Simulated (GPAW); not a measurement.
SrCoO3 in GPAW: convergence with plane-wave cutoff (eV)

The system is SrCoO3.

```xyz
5
Lattice="3.8289 0.0000 0.0000 0.0000 3.8289 0.0000 0.0000 0.0000 3.8289" Properties=species:S:1:pos:R:3 pbc="T T T"
Sr    0.0000    0.0000    0.0000
Co    1.9144    1.9144    1.9144
O     1.9144    0.0000    1.9144
O     0.0000    1.9144    1.9144
O     1.9144    1.9144    0.0000
```

- Program: GPAW 26.7.0
- Task: convergence study
- Functional: LDA
- Potentials or basis: the program's PAW data sets (release 1.2.1) made for this functional
- Cutoff: 300 eV
- Basis: pw
- k mesh: 5 × 5 × 5
- Occupations: fermi-dirac, width 0.05 eV
- Spin: collinear spin, ferromagnetic start
- Starting moments: [0.0, 2.0, 0.0, 0.0, 0.0] μB

These are the settings of the first run; the series varies plane-wave cutoff (eV), with any setting tied to it.

Hardware: 1 thread of Arm Neoverse V1, with other jobs on the host.

```tsv
plane-wave cutoff (eV)	energy less the tightest run, at zero smearing (meV/atom)	pressure (GPa)	largest site moment (μB)	SCF cycles	CPU time (s)	peak memory (GiB)
300	4395.55	-167.74	1.53	13	13	0.14
350	2329.47	-112.26	1.54	13	21	0.15
400	1192.04	-73.81	1.54	13	22	0.15
500	285.27	-33.19	1.55	14	24	0.16
600	55.86	-17.92	1.55	14	40	0.18
700	10.90	-13.74	1.55	14	44	0.19
800	2.96	-12.83	1.55	14	45	0.21
1000	0.73	-12.65	1.56	14	70	0.24
1200	0.00	-12.63	1.56	14	78	0.29
```

Against the tightest run, the energy stays within 1 meV/atom from 1000 on; the pressure stays within 0.1 GPa from 1000 on; the largest site moment stays within 0.02 μB from 350 on. The tightest run that finished is the yardstick and may itself not be fully converged.

Caveat, for the tightest run too: a cell with one magnetic atom can't hold antiferromagnetic order, which such compounds often take.
